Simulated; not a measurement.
# LuN (Fm-3m): settings compared, part 2 of 2

## (3) Single point, PBE

The input, input.yaml:

```yaml
crystal:
  lattice:
    - [0.0, 2.383, 2.383]
    - [2.383, 0.0, 2.383]
    - [2.383, 2.383, 0.0]
  atoms:
    - { symbol: Lu, position: [0.0, 0.0, 0.0] }
    - { symbol: "N", position: [0.5, 0.5, 0.5] }
hamiltonian:
  xc: pbe
  pseudopotentials: { kind: paw }
kpoints:
  mp_grid: { grid: [10, 10, 10] }
scf:
  occupations: { method: gaussian, width: 0.029 }
output:
  forces: true
  stress: true
  eigenvalues: true
```

Potentials or basis: built-in PAW.

The run is started by

```console
dft run input.yaml --threads 2 --pin off --max-ram 5632MiB --backend cpu --events-out ev --progress --plain --runs-dir out
```

Output:

```text
Warning: RAYON_NUM_THREADS=2 ignored (pool sized by the plan → 2); use --threads N
Engine: dft, aarch64-unknown-linux-gnu
Pseudopotentials: kind: paw
Pseudopotential: Lu, paw, valence charge 25, recommended cutoff 420 eV (normal), Lu.paw
Pseudopotential: N, paw, valence charge 5, recommended cutoff 420 eV (normal), N.paw
Functional definition: PBE
  parameter kappa = 0.804
  parameter beta = 0.06672455060314922
  exchange = pbe_x(kappa = kappa, mu = beta*pi^2/3)
  correlation = pbe_c(beta = beta)
Crystal: 2 atoms, lattice volume = 27.065 Å³
Basis set: ecut = 420 eV, 531 PW (Γ), exchange–correlation on 48×48×48 points (8 copies of the dense FFT grid, shifted against one another)
Bands: 19, of which v1, the nominal top of the filled ones, is band 15 counted from 1 (14 counted from 0)
Symmetry: 48 space group operations
Space group: Fm-3m (ITA 225), of the structure as read, at distance tolerance 3.0e-5 Å
k-points: 47 of 1000
Non-local potential: Lu, projectors of the file, l = 0: 3, l = 1: 2, l = 2: 2, l = 3: 3
Non-local potential: N, projectors of the file, l = 0: 2, l = 1: 2, l = 2: 1
PAW form: soft (Blöchl's): semilocal exchange-correlation on the pseudo side does not see the compensation charge
PAW one-centre angular grid: Lu, 590 points (default); XC on 64 Gauss nodes
PAW one-centre angular grid: N, 110 points (default); XC on 64 Gauss nodes
Initial density: superposition of atomic densities (neutral atoms: chi_scale 0, normalization atom), corrected by the library's trained network
Initial wavefunctions: pseudopotential atomic-orbital guess
Functional: x = pbe(κ = 0.804, μ = 0.2195149727645171), c = pbe(β = 0.06672455060314922)
SCF iter   1: F=—  HF=-15119.952420 eV  |F-HF|=—  |Δ(HF+E_count)|=         —  Δρ=7.16e-4  dr2=9.36e-5  ethr=1.77e-3  ⟨swp⟩=5.1  Hψ=5086  notcnv=0
preconditioner: auto → none  [insulator: Δε(μ)=0.084 eV  Ē_g=14.384 eV  σ=0.029 eV  W_gap=0.96  n_scr=14 (ndim 8)  ℏωp=37.8 eV  f_vac=0.000  D(μ)=0.03/eV (n_scr^D=0)  ε∞_Penn≈7.9]
SCF iter   2: F=—  HF=-15119.949793 eV  |F-HF|=—  |Δ(HF+E_count)|=   2.63e-3  Δρ=2.93e-4  dr2=8.74e-6  ethr=3.12e-7  ⟨swp⟩=4.4  Hψ=3361  notcnv=0
SCF iter   3: F=—  HF=-15119.949765 eV  |F-HF|=—  |Δ(HF+E_count)|=   2.83e-5  Δρ=2.30e-4  dr2=5.05e-6  ethr=2.91e-8  ⟨swp⟩=3.1  Hψ=2158  notcnv=0
SCF iter   4: F=—  HF=-15119.949769 eV  |F-HF|=—  |Δ(HF+E_count)|=   4.06e-6  Δρ=7.71e-5  dr2=4.70e-7  ethr=1.68e-8  ⟨swp⟩=2.2  Hψ=1633  notcnv=0
SCF iter   5: F=—  HF=-15119.949770 eV  |F-HF|=—  |Δ(HF+E_count)|=   1.77e-6  Δρ=3.14e-5  dr2=6.06e-8  ethr=1.57e-9  ⟨swp⟩=2.6  Hψ=1626  notcnv=0
SCF iter   6: F=-15119.949770 eV  HF=-15119.949770 eV  |F-HF|=4.72e-8  |Δ(HF+E_count)|=   2.27e-8  Δρ=9.16e-6  dr2=3.92e-9  ethr=2.02e-10  ⟨swp⟩=8.6  Hψ=5689  notcnv=0
SCF 1 converged in 6 iterations: F = -15119.949770 eV  dr2 = 3.92e-9
SCF converged after 6 iterations
Free energy (F): -15119.949770 eV
Harris-Foulkes:  -15119.949770 eV  (|F-HF|=4.72e-8)
Internal energy: -15119.949761 eV  (E = F + TS)
E sigma→0 (E₀):  -15119.949766 eV
Entropy (-TS):   -0.000010 eV (-0.005 meV/atom)
Fermi energy:    16.637313 eV
--- Per-component energies (eV) ---
  E_band       = 151.495743
  E_kinetic    = 552.520336
  E_local      = -6177.304894  (includes V_loc(G=0)·N_el)
  E_nonlocal   = 619.598080
  E_hartree    = 2580.266522
  E_xc         = -280.951245
  E_vxc        = -338.257282  (∫ρ·V_xc dr)
  E_paw        = -7500.503998  (= ΣΔE_a)
  E_vpaw       = 334.407779  (= ΣTr[D̂ρ^β])
  E_aug_tail   = 0.000164  (compensation charges beyond the density's cutoff)
  E_ewald      = -4913.574726
  E_smearing   = -0.000010  (= −TS)
  E_closure    = -0.000000  (closes the sum)
  Σ components = -15119.949770   (vs F -15119.949770, Δ=0.00e0)
--- Forces (eV/Å), atoms counted from 1 ---
  atom   1  Lu    -0.00000000     0.00000000    -0.00000000
  atom   2  N      0.00000000    -0.00000000     0.00000000
  max |Σ_I F_I| component: 7.56e-30 eV/Å
--- Stress (GPa, compression-positive) ---
       -0.470283       0.000000      -0.000000
       -0.000000      -0.470283       0.000000
       -0.000000       0.000000      -0.470283
  P = ⅓ Tr σ = -0.4703 GPa (-4.703 kbar)
--- Band table (eV; the first three rows and the last of 47) ---
  k-point 0: bands = ["-37.9344", "-8.3985", "-8.3985", "-8.3985", "2.6579", "13.0460", "13.0460", "13.0460", "13.2277", "13.4033", "13.4033", "13.4033", "16.6815", "16.6815", "16.6815", "19.8634", "19.8634", "19.8634", "19.9993"]
  k-point 1: bands = ["-37.9300", "-8.4857", "-8.4054", "-8.4054", "2.8388", "13.0044", "13.0568", "13.0568", "13.2339", "13.3917", "13.3917", "13.4037", "15.9309", "16.2961", "16.2961", "19.9154", "20.1487", "20.1487", "20.7501"]
  k-point 2: bands = ["-37.9185", "-8.7050", "-8.4235", "-8.4235", "3.3186", "12.8426", "13.0925", "13.0925", "13.2510", "13.3638", "13.3638", "13.4048", "14.6586", "15.5115", "15.5115", "20.1357", "20.8950", "20.8950", "22.1485"]
  k-point 46: bands = ["-37.8733", "-8.9287", "-8.8022", "-8.6933", "3.9452", "12.9811", "13.2140", "13.2799", "13.3386", "13.3437", "13.3584", "13.3886", "14.3029", "14.3604", "14.5878", "19.7841", "21.9676", "24.6458", "25.4008"]
```

Wall time 1.1 s (2 threads of Arm Neoverse V1, shared host); peak memory 0.3 GiB.

What came out:

```
Free energy : -15119.9498 eV
Pressure    : -0.5 GPa
```

Levels at points of the mesh, in eV from the Fermi level:
```
             k point  band 12  band 13  band 14  band 15  band 16  band 17  band 18  band 19
  (0.00, 0.00, 0.00)    -3.23     0.04     0.04     0.04     3.23     3.23     3.23     3.36
 (0.00, 0.00, -0.50)    -3.23    -3.23    -2.72    -2.72     5.97     6.66     6.90     6.90
(0.00, -0.50, -0.50)    -3.28    -2.38    -0.62    -0.62    -0.04     7.47     7.55     8.75
```

Caveat: the pressure holds a Pulay correction of +0.4 GPa for the finite cutoff.

## (4) Single point, PBE

Edit input.yaml of step 3 so:

```diff
@@ -14,3 +14,3 @@
 scf:
-  occupations: { method: gaussian, width: 0.029 }
+  occupations: { method: gaussian, width: 0.03 }
 output:
```

Potentials or basis: built-in PAW.

The run is started by

```console
dft run input.yaml --threads 2 --pin off --max-ram 5632MiB --backend cpu --events-out ev --progress --plain --runs-dir out
```

Output:

```text
Warning: RAYON_NUM_THREADS=2 ignored (pool sized by the plan → 2); use --threads N
[... 9 set-up lines as earlier in the session ...]
Crystal: 2 atoms, lattice volume = 27.065 Å³
Basis set: ecut = 420 eV, 531 PW (Γ), exchange–correlation on 48×48×48 points (8 copies of the dense FFT grid, shifted against one another)
Bands: 19, of which v1, the nominal top of the filled ones, is band 15 counted from 1 (14 counted from 0)
[... 2 set-up lines as earlier in the session ...]
[... 35 lines left out ...]
  E_aug_tail   = 0.000164  (compensation charges beyond the density's cutoff)
  E_ewald      = -4913.574726
  E_smearing   = -0.000012  (= −TS)
  E_closure    = -0.000000  (closes the sum)
  Σ components = -15119.949771   (vs F -15119.949771, Δ=0.00e0)
--- Forces (eV/Å), atoms counted from 1 ---
  atom   1  Lu    -0.00000000     0.00000000     0.00000000
  atom   2  N      0.00000000     0.00000000     0.00000000
  max |Σ_I F_I| component: 4.08e-30 eV/Å
--- Stress (GPa, compression-positive) ---
       -0.469883      -0.000000       0.000000
       -0.000000      -0.469883      -0.000000
        0.000000      -0.000000      -0.469883
  P = ⅓ Tr σ = -0.4699 GPa (-4.699 kbar)
--- Band table (eV; the first three rows and the last of 47) ---
  k-point 0: bands = ["-37.9344", "-8.3985", "-8.3985", "-8.3985", "2.6579", "13.0460", "13.0460", "13.0460", "13.2277", "13.4033", "13.4033", "13.4033", "16.6816", "16.6816", "16.6816", "19.8634", "19.8634", "19.8634", "19.9993"]
  k-point 1: bands = ["-37.9300", "-8.4857", "-8.4054", "-8.4054", "2.8388", "13.0044", "13.0568", "13.0568", "13.2339", "13.3917", "13.3917", "13.4037", "15.9310", "16.2961", "16.2961", "19.9154", "20.1487", "20.1487", "20.7501"]
  k-point 2: bands = ["-37.9186", "-8.7050", "-8.4235", "-8.4235", "3.3186", "12.8426", "13.0925", "13.0925", "13.2510", "13.3638", "13.3638", "13.4048", "14.6586", "15.5115", "15.5115", "20.1357", "20.8950", "20.8950", "22.1485"]
  k-point 46: bands = ["-37.8733", "-8.9287", "-8.8023", "-8.6933", "3.9452", "12.9811", "13.2140", "13.2799", "13.3386", "13.3437", "13.3584", "13.3886", "14.3030", "14.3604", "14.5878", "19.7841", "21.9676", "24.6458", "25.4008"]
```

Wall time 1 s (2 threads of Arm Neoverse V1, shared host); peak memory 0.3 GiB.

Results:

| Item | Value |
| --- | --- |
| Free energy | -15119.9498 eV |
| Pressure | -0.5 GPa |
| Band gap on the k mesh | none (metal or under the smearing width) |

Levels at points of the mesh, in eV from the Fermi level:
```csv
k point,band 12,band 13,band 14,band 15,band 16,band 17,band 18,band 19
"(0.00, 0.00, 0.00)",-3.23,0.04,0.04,0.04,3.23,3.23,3.23,3.36
"(0.00, 0.00, -0.50)",-3.23,-3.23,-2.72,-2.72,5.97,6.66,6.90,6.90
"(0.00, -0.50, -0.50)",-3.28,-2.38,-0.62,-0.62,-0.04,7.47,7.55,8.75
```

Caveat: the pressure holds a Pulay correction of +0.4 GPa for the finite cutoff.

## (5) Overview

```csv
task,level,cell,smearing,gap on the mesh (eV),pressure (GPa)
relaxation of cell and atoms,BLYP+D4,relaxed,fermi-dirac 0.05 eV,0.01,0.0
single point,PBE,as given,gaussian 0.029 eV,-,-0.5
single point,PBE,as given,gaussian 0.03 eV,none,-0.5
```

Alike in all rows: potentials or basis built-in PAW; no spin polarisation; k mesh 10 × 10 × 10; cutoff (eV) 420.

Caveats: the plane-wave basis is chosen anew once the cell has moved, so the energies of steps on either side of that aren't comparable (some runs); spin-orbit coupling is left out, which moves the levels of the heavy elements (some runs); the PAW data sets come from PBE, with cores solved anew for the run's functional, which leaves a small shift of forces and pressure (some runs).

Total energies depend on the potentials used, so only differences within one code and one set of settings carry meaning.
